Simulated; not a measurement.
# TlF3 and a variant

Base: a structure deposited in the COD, its atoms then relaxed with PBE in this cell.

```
Tl F
1.0
     5.82500    0.00000    0.00000
     0.00000    7.02400    0.00000
     0.00000    0.00000    4.85100
Tl F
4 12
Direct
  0.37191 0.25000 0.03723
  0.12809 0.75000 0.53723
  0.87191 0.25000 0.46277
  0.62809 0.75000 0.96277
  0.52766 0.25000 0.62244
  0.97234 0.75000 0.12244
  0.02766 0.25000 0.87756
  0.47234 0.75000 0.37756
  0.16735 0.06595 0.34297
  0.33265 0.93405 0.84297
  0.66735 0.43405 0.15703
  0.83265 0.56595 0.65703
  0.83265 0.93405 0.65703
  0.66735 0.06595 0.15703
  0.33265 0.56595 0.84297
  0.16735 0.43405 0.34297
```

Sites (sets of like atoms) are named by element and the number of their first atom in this list.

Level of theory: DFT, PBE, plane waves and PAW, scalar-relativistic, 420 eV cutoff, Γ-centred 4×3×5 k-points, Fermi–Dirac smearing 0.02 eV.

(1) Variant: atom 2 (Tl) moved by 0.10 Å along (0.000, 0.100, 0.000) Å. What happens to the gradients (10²¹ V/m²)?

Results:

(1) 

```csv
site,atoms,V_zz base,η base,V_zz variant,η variant
Tl1,1,-14.17,0.08,-14.18,0.12
Tl2,2,-14.17,0.08,-14.37,0.33
Tl3,3,-14.17,0.08,-14.18,0.09
Tl4,4,-14.17,0.08,-14.20,0.17
F5,"5, 7",14.42,0.62,14.41,0.62
F6,"6, 8",14.42,0.62,14.40,0.62
F9,9,-11.57,0.11,-11.41,0.12
F10,10,-11.57,0.11,-11.44,0.21
F11,11,-11.57,0.11,-11.61,0.09
F12,12,-11.57,0.11,-11.57,0.16
F13,13,-11.57,0.11,-11.54,0.19
F14,14,-11.57,0.11,-11.53,0.12
F15,15,-11.57,0.11,-11.67,0.05
F16,16,-11.57,0.11,-11.72,0.16
```

The largest change of V_zz is on Tl2, from -14.17 to -14.37. In per cent, |V_zz| changes by 0 to +1 on Tl, -1 to +1 on F (all sites that start above 0.5). Where |V_zz| stays above 0.1, η moves most on Tl2, from 0.08 to 0.33. The number of symmetry-distinct sites goes from 3 to 16.

At this cell the PBE pressure is 7 GPa, so with PBE the cell would grow if it were relaxed. Spin–orbit coupling is left out, which by the program's warning shifts gradients at and beside heavy atoms such as Tl by some per cent, and by up to a factor of two.
For the variant: The atoms aren't relaxed after the move (largest force 1.1 eV/Å).

Of two timed runs behind this (inputs of 16 atoms), the shorter needed 78 s of wall time and the longer 87 s, on one thread of Arm Neoverse V1. Launch command: `dft run input.yaml --threads 1 --pin off --max-ram 3072MiB --backend cpu --events-out ev --progress --plain --runs-dir out`. The hosts were shared, so the times are rough. The program was a development build.
